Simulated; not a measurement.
BP: random displacements

These are results of DFT PBE, scalar-relativistic, plane waves, PAW, not measurements. Cutoff 420 eV, Γ-centred 6×6×6 k-points, Gaussian smearing of 0.05 eV. No spin polarisation. Energies are free energies at this smearing, counted from the undisturbed cell; pressure is positive in compression.

Zero of the scan (as given, not relaxed at this level):

```
B P
1.0
     4.53800    0.00000    0.00000
     0.00000   -4.53800    0.00000
     0.00000    0.00000   -4.53800
B P
4 4
Cartesian
  0.0000 -2.2690 -2.2690
  2.2690 0.0000 -2.2690
  2.2690 -2.2690 0.0000
  0.0000 0.0000 0.0000
  3.4035 -3.4035 -3.4035
  1.1345 -1.1345 -3.4035
  1.1345 -3.4035 -1.1345
  3.4035 -1.1345 -1.1345
```

The atoms are displaced (Å, in the unstrained cell):

```
atom ux uy uz
  B1  -0.193  -0.188   0.023
  B2   0.166   0.163   0.282
  B3   0.063  -0.158  -0.011
  B4  -0.299   0.048   0.035
  P5  -0.011   0.573  -0.356
  P6   0.087  -0.357   0.228
  P7   0.022  -0.024  -0.543
  P8   0.164  -0.057   0.342
```

Strain (Voigt, engineering shear): (-0.0136, 0.0140, -0.0167, 0.0106, 0.0192, -0.0137).

(1) What are the energy change, the stress and the forces?

Results:

(1) ΔE = 1917.5 meV/atom; stress (xx, yy, zz, yz, xz, xy; compression positive) (61.94, 25.22, 30.68, -11.28, 27.11, -15.95) GPa.
```csv
atom,Fx (eV/Å),Fy,Fz
B1,-0.67,2.94,0.57
B2,4.78,-6.22,-3.03
B3,-22.43,8.86,-14.62
B4,4.35,4.78,3.72
P5,20.06,-14.27,15.02
P6,0.52,4.43,-1.48
P7,-3.23,1.67,6.25
P8,-3.38,-2.18,-6.42
```

Of two timed runs behind this (PBE single point; inputs of 8 atoms), the shorter needed 2.5 s of wall time and the longer 21 s, on 2 threads of Arm Neoverse V2 (where recorded). Launch command of the longer: `dft run input.yaml --threads 2 --pin off --max-ram 2560MiB --backend cpu --events-out ev --progress --plain --runs-dir out`. Some hosts were shared with other jobs. The program was a development build.
